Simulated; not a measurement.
**Step by step: Sb$_{2}$Au, relaxation of cell and atoms**

Method: DFT, LDA, all-electron LAPW, scalar-relativistic.

Command: `dft run input.yaml --threads 1 --pin off --max-ram 3072MiB --backend cpu --events-out ev --progress --plain --runs-dir out` The run took 110 s on 1 thread of Arm Neoverse V2 (shared host).

```yaml
crystal:
  lattice:
    - [0.0, 3.2943815399, 3.2943815399]
    - [3.2943815399, 0.0, 3.2943815399]
    - [3.2943815399, 3.2943815399, 0.0]
  atoms:
    - { symbol: Sb, position: [0.25, 0.25, 0.25] }
    - { symbol: Sb, position: [0.75, 0.75, 0.75] }
    - { symbol: Au, position: [0.0, 0.0, 0.0] }
kpoints:
  mp_grid: { grid: [9, 9, 9] }
scf:
  occupations: { method: fermi_dirac, width: 0.05 }
hamiltonian:
  xc: lda
  pseudopotentials: { kind: all_electron, lapw: { basis_error: 0.001 } }
output:
  forces: true
  stress: true
relax:
  f_tol: 0.005
  max_steps: 80
  cell: {}
```

No spin–orbit coupling, which matters for the heavy atoms here.

The geometry is COD entry 9009002, unchecked; take it as a test cell. The listed cell was then made from it by scaling, straining or moving an atom.

Each frame lists the cell vectors (Å), then Cartesian positions (Å); symmetry keeps all forces zero. Free energies count from the first step, -869379.7919 eV.

The walk took 5 evaluations in all; steps that aren't listed are left out.

Step 1: E = 0.0 meV, P = 6.34 GPa

```
cell 0.0000 3.2944 3.2944 3.2944 0.0000 3.2944 3.2944 3.2944 0.0000
Sb    1.6472    1.6472    1.6472
Sb    4.9416    4.9416    4.9416
Au    0.0000    0.0000    0.0000
```

Step 2:

```
cell 0.0000 3.4550 3.4550 3.4550 0.0000 3.4550 3.4550 3.4550 0.0000
Sb    1.7275    1.7275    1.7275
Sb    5.1825    5.1825    5.1825
Au    0.0000    0.0000    0.0000
```

Step 3: E = -82.0 meV, P = -0.87 GPa

```
cell 0.0000 3.3734 3.3734 3.3734 0.0000 3.3734 3.3734 3.3734 0.0000
Sb    1.6867    1.6867    1.6867
Sb    5.0601    5.0601    5.0601
Au    0.0000    0.0000    0.0000
```

Problem. Give the energy, pressure of step 2.

Solution. E = +46.4 meV, P = -5.95 GPa, step rejected
```
Sb    1.7275    1.7275    1.7275
Sb    5.1825    5.1825    5.1825
Au    0.0000    0.0000    0.0000
```

Problem. How does the relaxation end?

Solution. It converges, with a = 6.725 Å, b = 6.725 Å, c = 6.725 Å, α = 90.00°, β = 90.00°, γ = 90.00° (conventional cell, space group Fm-3m). The last solve (on a basis chosen afresh for the final cell, so its energy is not quite comparable) gives E = -84.0 meV, P = -0.03 GPa:
```
cell 0.0000 3.3626 3.3626 3.3626 0.0000 3.3626 3.3626 3.3626 0.0000
Sb    1.6813    1.6813    1.6813
Sb    5.0440    5.0440    5.0440
Au    0.0000    0.0000    0.0000
```
